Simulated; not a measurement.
Electric field gradients in InP₃

The cell is an entry of the Crystallography Open Database (COD), its atoms then relaxed with PBE in this cell.

```
In P
1.0
     3.72450    2.15034    3.29500
    -3.72450    2.15034    3.29500
     0.00000   -4.30068    3.29500
In P
2 6
Cartesian
  0.0000 0.0000 2.7095
  0.0000 0.0000 7.1755
  2.0615 -1.1902 6.0382
  0.0000 2.3805 6.0382
  -2.0615 -1.1902 6.0382
  -2.0615 1.1902 3.8468
  2.0615 1.1902 3.8468
  0.0000 -2.3805 3.8468
```

Sites (sets of like atoms) are named by element and the number of their first atom in this list.

Method: Kohn–Sham DFT, PBE, plane waves and PAW, scalar-relativistic, 420 eV cutoff, Γ-centred 9×9×9 k-points, Fermi–Dirac smearing 0.05 eV.

V_zz is the principal component of the electric field gradient with the largest magnitude, η = (V_xx − V_yy)/V_zz and C_Q = eQV_zz/h. Directions are in the Cartesian axes of the cell vectors above, for the atom listed; none is given where the gradient is under 0.02 or η is above 0.95.

```
site  first atom                                         first shell  V_zz (10²¹ V/m²)     η  direction of V_zz (x, y, z)
  In           1                                  6 P at 2.64–2.89 Å              5.73  0.00               0.00 0.00 1.00
   P           3  2 P at 2.21 Å, 1 In at 2.64 Å; also 1 In at 2.89 Å             -4.85  0.87              -0.62 0.36 0.70
```

An axis of threefold or higher order runs through In, so V_zz lies along it and η is zero. The structure holds P–P bonds (2.21 Å).

The run finds no gap above 0.1 eV (a metal, or nearly one), so the gradients can move by 10 % or more with the k-mesh. Without spin–orbit coupling (the program notes it for In) the gradients can shift by some per cent, and by up to a factor of two, as the program warns.

The relaxation (3 steps) took 61 s of wall time (61 s of CPU time) and 0.76 GiB at its peak, on 1 thread of Intel Xeon Platinum 8488C (Sapphire Rapids) (x86_64; 16 cores open to the job, memory cap 3.0 GiB, no GPU), a shared host with a load of 0.3 a core.
